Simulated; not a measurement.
# RbH: the cell at several levels of theory

One table from this session's results is given with a row withheld; the runs are named, their logs left out.

Code: an electronic-structure code. PAW datasets, plane waves, zero pressure. (Simulation; spin polarisation is off.)

### The structure to begin with

It is cubic, Fm-3m (No. 225); conventional cell a = 6.037 Å, 27.50 Å³ an atom. Rb has 6 H at 3.02 Å; H has 6 Rb at 3.02 Å.

As a file:

Space group Fm-3m (No. 225). a = 6.037 Å, b = 6.037 Å, c = 6.037 Å, α = 90.00°, β = 90.00°, γ = 90.00°
| atom | site | symmetry | x | y | z |
| --- | --- | --- | --- | --- | --- |
| Rb | 4a | m-3m | 0.0000 | 0.0000 | 0.0000 |
| H | 4b | m-3m | 0.5000 | 0.0000 | 0.0000 |

The first run:

File input.yaml:

```yaml
crystal:
  lattice:
    - [0.0, 3.0185, 3.0185]
    - [3.0185, 0.0, 3.0185]
    - [3.0185, 3.0185, 0.0]
  atoms:
    - { symbol: Rb, position: [0.0, 0.0, 0.0] }
    - { symbol: H, position: [0.5, 0.5, 0.5] }
kpoints:
  mp_grid: { grid: [6, 6, 6] }
hamiltonian:
  xc: pbe
scf:
  occupations: { method: fermi_dirac, width: 0.02 }
relax:
  f_tol: 0.005
  cell: {}
```

Launch:

```
$ dft run input.yaml --threads 2 --pin off --max-ram 2211MiB --backend cpu --events-out ev --progress --plain --runs-dir out
```

Among the steps run: Relaxation with PBE; Relaxation with r2SCAN; Relaxation with PBEsol; Relaxing with LDA; HSE06: cell and atoms.

One table of the session follows, with a row left open; its other results are not shown here.

It belongs to the step «The cells side by side». 

```
 level  a (Å)  volume (Å³/atom)
   PBE  6.044            27.604
r2SCAN      ?                 ?
PBEsol  5.923            25.980
   LDA  5.791            24.273
 HSE06  6.015            27.197
```

Estimate the missing values for r2SCAN.

**Answer.** a (Å): 6.004; volume (Å³/atom): 27.058. In the column «a (Å)» it lies between PBEsol (5.923) and HSE06 (6.015).

What this shows: From the start to the first minimum the volume moved by +0.4 %. LDA gives the smallest cell and PBE the largest; they differ by 13.7 % in volume, a mean of 4.4 % in length. The meshes differ: PBE 6×6×6, r2SCAN 6×6×6, PBEsol 6×6×6, LDA 6×6×6, HSE06 4×4×4.

Wall time of the runs with 2 atoms in the input: PBE relaxation, 0.86 s; PBEsol relaxation, 0.96 s; LDA relaxation, 1.3 s; r2SCAN relaxation, 2.5 s; HSE06 relaxation, 8.2 s. They ran on 2 threads (processor not recorded). Each time covers all that its run computed. The program was a development build.
